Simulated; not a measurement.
## WO₃: strain energy, fitted

WO₃, Pm-3m, a = 3.827 Å. This ideal cubic frame isn't the form found at ambient conditions: the real crystal tilts its octahedra, which makes it much softer and changes the gap. The program: PBE+U, PAW, 420 eV, Γ-centred 8×8×8 mesh on 4 atoms, Gaussian smearing 0.02 eV; U_eff W 6.20 eV; no spin polarisation. Series: strain along c alone, the other axes held, atoms fixed by symmetry; x is the strain in per cent. y is the free energy over the unstrained cell, V0 = 14.015 Å³/atom.

| x (%) | y (meV/atom) |
| --- | --- |
| -6.0 | 119.94 |
| -4.0 | 49.56 |
| -2.0 | 11.55 |
| 0.0 | 0.00 |
| 2.0 | ? |
| 4.0 | 37.44 |
| 6.0 | 78.78 |

Fit y = c2 x² + c3 x³ to the other rows, turn c2 into a modulus, and predict the missing energy.

Least squares on the rows shown. y = 2.7529 x² − 0.095213 x³. In eV per unit strain² c2 is 27.53; this is C33 with relaxed ions (E = ½ C33 V0 ε²): 2 × 27.53 × 160.2 / (14.015) = 629 GPa. At x = 2.0 the fit asked for gives 10.25 meV/atom. The run gave 10.04 meV/atom, so the fit is 0.21 meV/atom too high, within the rms miss on the fitted rows (0.40 meV/atom).

Spin–orbit coupling is left out, which can shift energies with elements as heavy as these.

Run times: 14 of the runs behind this (inputs of 4 atoms) needed 4.6 to 14 s of wall time each (median 12 s), on one thread of Arm Neoverse V1. Launch command: `dft run input.yaml --threads 1 --pin off --max-ram 2560MiB --backend cpu --events-out ev --progress --plain --runs-dir out`. The hosts were shared, so the times are rough. The program was a development build.
